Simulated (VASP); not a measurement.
MoSe2, 6 atoms in the cell. The cell holds a slab with vacuum, 6 atoms: a = 3.280 Å, b = 3.280 Å, c = 27.675 Å, α = 90.00°, β = 90.00°, γ = 120.00°. 

| Quantity | Value |
| --- | --- |
| Program | VASP 6.6.1 |
| Task | relaxation of cell and atoms |
| Functional | PBE |
| Dispersion | D3(BJ) |
| Potentials or basis | VASP PAW PBE potentials, release 64 (Se, Mo_sv) |
| Cutoff | 600 eV |
| k mesh | 12 × 12 × 1 |
| Occupations | gaussian, width 0.03 eV |
| Spin | no spin polarisation |
| Further INCAR settings | ALGO = Normal; EDIFF = 1e-07; IBRION = 2; EDIFFG = -0.005; NSW = 90; ISIF = 3 |

Potentials or basis: VASP PAW PBE potentials, release 64 (Se, Mo_sv).

The run is started by

```sh
$ cat potpaw_PBE.64/Se/POTCAR potpaw_PBE.64/Mo_sv/POTCAR > POTCAR
$ mpirun -np 4 vasp_std > vasp.out
```

Hardware: 4 MPI ranks on Intel(R) Xeon(R) 6975P-C (Granite Rapids), with other jobs on the host.

**Question.** How long does it take, and how much memory?

**Answer.** Run time: 2.2 min on 4 MPI ranks on Intel(R) Xeon(R) 6975P-C (Granite Rapids), on a shared host, peak memory 0.56 GiB a rank. Counts: scf iterations 42, k points 19, ion steps 3.
